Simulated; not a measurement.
# HgTe: the change of pressure with volume scale

All results are calculated. Free energy against uniform scaling of the volume at fixed shape and fractions; periodic cell, basis, potentials, k mesh and filling as listed.

The cell before it is scaled or strained (space group P3_121, No. 152):
```
cell vectors (Å)
   4.6554     0.0000     0.0000
  -2.3277     4.0317     0.0000
   0.0000     0.0000    10.4232
atoms (fractions of the cell vectors)
Hg  0.31614  0.31614  0.00000
Hg  0.00000  0.68386  0.66667
Hg  0.68386  0.00000  0.33333
Te  0.48557  0.48557  0.50000
Te  0.00000  0.51443  0.16667
Te  0.51443  0.00000  0.83333
```

Settings of every row: functional PBEsol; dispersion D4; potentials PAW; wave cutoff 420 eV; density cutoff 1680 eV; k mesh 4x4x2; k shift 0x0x0; occupations fixed; smearing width 0 eV; spin none.

Limits: no spin-orbit coupling, which can matter with elements this heavy; the cell comes from a prototype or a list of computed structures and needn't be the stable phase.

| row | volume scale | V (Å³/atom) | pressure (GPa) | energy above lowest point (meV/atom) |
| --- | --- | --- | --- | --- |
| 1 | 0.88 | 28.693 | 3.87 | 19.7 |
| 2 | 0.92 | 29.997 | ? | ? |
| 3 | 0.96 | 31.302 | -1.06 | 0.2 |
| 4 | 1 | 32.606 | -2.7 | 15.9 |
| 5 | 1.04 | 33.91 | -3.96 | 43.2 |
| 6 | 1.08 | 35.214 | -4.92 | 79.6 |
| 7 | 1.12 | 36.519 | -5.64 | 122.7 |

Question: what pressure should row 2 give?

Worked fit of pressure. Take u = (V_r/V)^(2/3) − 1 with V_r = 33.258 Å³ an atom, which is twice the finite (Eulerian) strain; such expansions in the strain, on which the Birch-Murnaghan equation of state is built, carry the rest volume and the bulk modulus. The shown rows have u = 0.10344, 0.04124, 0.01329, -0.01286, -0.03738, -0.06045. Least squares give pressure = −3.374 + 47.987 × u + 188.06 × u² + 241.9 × u³ GPa; a parabola predicts inner rows, each left out in turn, worse (root mean square 0.04 against 0.005 GPa). All shown rows lie on it to the printed digit. The pressure vanishes at u = 0.0568, or V = 30.61 Å³ an atom, and there the bulk modulus at fixed shape and fractions is B = −V dP/dV = (2/3)(1 + u) dP/du = 50.5 GPa. Letting shape and atoms relax would as a rule lower it, by much in layered, chain or molecular crystals. The withheld row has u = 0.07122, so the fit gives −3.374 + 47.987 × (0.07122) + 188.06 × (0.07122)² + 241.9 × (0.07122)³ = 1.08 GPa.

The calculation gave 1.09 GPa. The fit lies 0.01 GPa (0.11 % of the column's range) below it, one unit of the last digit.

The other values of row 2: energy above lowest point 0 meV/atom.

Cost: 7 timed runs behind this (inputs of 6 atoms) took 8.7 to 10 s of wall time each (median 9.3 s), on one thread of Arm Neoverse N1. The hosts were shared, so the times are rough. The program was a development build.
